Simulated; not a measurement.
Set up this calculation, as the native input.

| Property | Result |
| --- | --- |
| Task | band structure |
| Functional | PBE-LYP |
| Potentials or basis | all-electron LAPW, scalar-relativistic |
| Cutoff | 229 eV (chosen from the basis error) |
| Basis error allowed | 0.003 eV/atom |
| k mesh | 9 × 9 × 5 |
| Occupations | fermi-dirac, width 0.01 eV |
| Spin | no spin polarisation |

TiS2:

```
Ti S
1.0
     3.31433    0.00000    0.00000
    -1.73511    2.97870    0.00000
    -0.32458    0.05839    5.81594
Ti S
1 2
Direct
  0.00000 0.00000 0.00000
  0.66667 0.33333 0.75000
  0.33333 0.66667 0.25000
```

The cell isn't the ideal one: cell strained at random.

These files were run (other wordings do the same):

input.yaml

```yaml
crystal:
  lattice: { a: 3.3143322983, b: 3.4472069822, c: 5.8252850489, alpha: 87.8963555914, beta: 93.194107158, gamma: 120.2210852133 }
  atoms:
    - { symbol: Ti, position: [0.0, 0.0, 0.0] }
    - { symbol: S, position: [0.6666666667, 0.3333333333, 0.75] }
    - { symbol: S, position: [0.3333333333, 0.6666666667, 0.25] }
kpoints:
  mp_grid: { grid: [9, 9, 5] }
  band_path:
    path: [[0.0, 0.5, 0.0], [0.0, 0.0, 0.0], [0.0, 0.0, 0.5]]
    npoints: 10
scf:
  occupations: { method: fermi_dirac, width: 0.01 }
hamiltonian:
  xc: { exchange: pbe, correlation: lyp }
  pseudopotentials: { kind: all_electron, lapw: { basis_error: 0.003 } }
output:
  forces: true
  stress: true
  eigenvalues: true
```

Potentials or basis: all-electron LAPW, scalar-relativistic.

Run with:

```console
$ dft run input.yaml --threads 2 --pin off --max-ram 6144MiB --backend cpu --events-out ev --progress --plain --runs-dir out
```

It gave:

The pressure is 5.5 GPa, the largest force is 0.492 eV/Å and the band gap along the path is none (metal or under the smearing width).

Wall time 14 s on 2 threads of Intel(R) Xeon(R) 6975P-C (Granite Rapids), with other jobs on the host, peak memory 0.66 GiB.
